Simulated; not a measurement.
## NaAlSi: levels along high-symmetry lines

```xyz
6
Lattice="4.1350 0.0000 0.0000 0.0000 4.1350 0.0000 0.0000 0.0000 7.3790" Properties=species:S:1:pos:R:3 pbc="T T T"
Na    2.0675    0.0000    4.5897
Na    0.0000    2.0675    2.7893
Al    0.0000    0.0000    0.0000
Al    2.0675    2.0675    0.0000
Si    2.0675    0.0000    1.6455
Si    0.0000    2.0675    5.7335
```

Atom numbers follow the list: Na1, Na2, Al3, Al4, Si5, Si6.

The cell is COD entry 7221265, as deposited and not checked against the literature; nothing was relaxed.

Level of theory: DFT, PBE, all-electron LAPW, scalar-relativistic.

Settings: a Γ-centred 8×8×5 k mesh, Fermi–Dirac smearing of 0.03 eV, basis error target 1 meV/atom, no spin polarisation.

Points in fractions of the reciprocal vectors of this cell: Γ (0, 0, 0), X (0, 0.5, 0), M (0.5, 0.5, 0), Z (0, 0, 0.5), R (0, 0.5, 0.5), A (0.5, 0.5, 0.5). The path joins them by straight lines in the order Γ–X–M–Γ–Z–R–A–Z–X; legs that retrace an earlier one aren't tabulated. Energies are in eV from the Fermi level.

(1) List the levels at M between -5 and 2.5 eV.

(2) List the levels at X between -5 and 2.5 eV.

(3) List the levels at Γ between -5 and 2.5 eV.

(4) What is the band gap?

Answers

(1) -2.71 (×2), -2.69 (×2), 0.49 (×2), 0.53 (×2).

(2) -4.98 (×2), -2.49 (×2), -0.88 (×2), 1.53 (×2).

(3) -4.85, -2.42 (×2), -0.87, -0.55, 0.06 (×2), 0.40, 1.54, 2.25.

(4) None at this level of theory (metallic, semimetallic, or a small gap that the functional closes).

Cost: the run behind this (6 atoms in its input) took 24 s of wall time on 2 threads of Arm Neoverse V2. Launch command: `dft run input.yaml --threads 2 --pin off --max-ram 6144MiB --backend cpu --events-out ev --progress --plain --runs-dir out`. The host was shared, and the program was a development build.
